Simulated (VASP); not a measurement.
AgI, 8 atoms in the cell. The typed cell holds 8 atoms: a = 4.471 Å, b = 6.645 Å, c = 8.943 Å, α = 90.00°, β = 90.00°, γ = 90.00°. The cell comes from a database or a generator and needn't be the stable form of this composition. The cell isn't the ideal one: all Ag atoms moved 0.2 Å in one direction.

```yaml
Program: VASP 6.6.1
Task: single point
Functional: PBE
Potentials_or_basis: VASP PAW PBE potentials, release 64 (Ag, I)
Cutoff: 520 eV
k_mesh: 6 × 4 × 3
Occupations: fermi-dirac, width 0.05 eV
Spin: no spin polarisation
Further_INCAR_settings: ALGO = Normal; EDIFF = 1e-07; NBANDS = 46
```

Potentials or basis: VASP PAW PBE potentials, release 64 (Ag, I).

Run with:

```sh
$ cat potpaw_PBE.64/Ag/POTCAR potpaw_PBE.64/I/POTCAR > POTCAR
$ mpirun -np 1 vasp_std > vasp.out
```

Hardware: 1 thread of Intel(R) Xeon(R) 6975P-C (Granite Rapids), with other jobs on the host.

Question: How long does it take, and how much memory?

Answer: It took 3.9 min on 1 thread of Intel(R) Xeon(R) 6975P-C (Granite Rapids) (shared host), peak memory 0.55 GiB. Counts: scf iterations 17, k points 38.
